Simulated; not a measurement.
SiO$_{2}$: iterations to self-consistency

All numbers below come from DFT PBE, scalar-relativistic, plane waves, PAW.

```xyz
9
Lattice="3.9756 2.2953 2.6165 -3.9756 2.2953 2.6165 0.0000 -4.5906 2.6165" Properties=species:S:1:pos:R:3 pbc="T T T"
Si    1.7148    0.0000    3.9248
Si   -0.8574    1.4851    3.9248
Si   -0.8574   -1.4851    3.9248
O    -1.5148    0.0000    3.9248
O     0.7574   -1.3118    3.9248
O     0.7574    1.3118    3.9248
O    -1.3259   -2.2940    2.6165
O     2.6496   -0.0013    2.6165
O    -1.3237    2.2953    2.6165
```

```
plane-wave cutoff : 420 eV
Γ-centred k-mesh  : 6×6×6
occupation rule   : Gaussian smearing, 0.02 eV
spin treatment    : unpolarised
```

Each run starts from superposed atomic densities and uses the program's default quasi-Newton mixer with a history of 8 with its automatic preconditioner, at most 120 iterations and the default threshold on the density residual; only the mixing step differs.

```
mixing step iterations converged density residual (eV) at iterations 1, 3, 5
       0.02          10        yes                               31 0.77 0.0036
        0.2           9        yes                               31 0.61 0.0018
        0.6           9        yes                                31 0.4 0.0025
        0.8           9        yes                               31 0.35 0.0034
          1           9        yes                               31 0.43 0.0036
```

This form isn't the usual stable structure of the compound.

Cost: 5 runs of about 0.64 core-minutes in all, on Intel Xeon 6975P-C (Granite Rapids) (shared hosts).